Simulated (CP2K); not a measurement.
Runs of CP2K 2026.2 on Te2Pd (Merenskyite). Symmetry: P-3m1, No. 164, trigonal system. The conventional cell has a = 4.037 Å, b = 4.037 Å, c = 5.126 Å, α = 90.00°, β = 90.00°, γ = 120.00°. Around Te (site symmetry 3m) lie 3 Pd at 2.66 Å. Around Pd (site symmetry -3m) lie 6 Te at 2.66 Å. 

```csv
potentials or basis,gap on the mesh (eV),pressure (GPa),largest force (eV/Å)
"GTH_POTENTIALS Te GTH-PBE-q6, Pd GTH-PBE-q18; DZVP-MOLOPT-SR-GTH basis",none,9.4,1.24
"GTH_POTENTIALS Te GTH-PADE-q6, Pd GTH-PADE-q18; DZVP-MOLOPT-SR-GTH basis",none,5.7,0.99
"GTH_POTENTIALS Te GTH-BLYP-q6, Pd GTH-BLYP-q18; DZVP-MOLOPT-SR-GTH basis",none,9.3,1.24
"POTENTIAL_UZH Te GTH-SCAN-q6, Pd GTH-SCAN-q18; DZVP-MOLOPT-SR-GTH basis",none,(c),(b)
"POTENTIAL_UZH Te GTH-PBE0-q6, Pd GTH-PBE0-q18; DZVP-MOLOPT-SR-GTH basis",none,8.4,(a)
```

Alike in all rows: task single point; level PBE; no spin polarisation; cell as given; k mesh 8 × 8 × 5; smearing fermi-dirac 0.05 eV.

Estimate the missing entries.

(a) 1.18; (b) 1.31; (c) 9.2.

Caveats: the cell's inner coordinates are idealised or old, which leaves forces on the atoms; the basis of atomic orbitals isn't converged, which shifts pressures, moduli and gaps; the potentials were made for another functional, which shifts forces and pressure (some runs).

A k mesh can miss the band edges, and the runs leave out spin-orbit coupling on Pd, Te.

A gap of «none» marks a metal or a gap under the smearing width.

Cost: 5 timed runs behind this (PBE single point; inputs of 3 atoms) took 22 to 24 s of wall time each (median 23 s), on one thread of Arm Neoverse V2. Launch command: `OMP_NUM_THREADS=1 cp2k.psmp -i te2pd_scf.inp -o te2pd_scf.out`. The hosts were shared, so the times are rough.
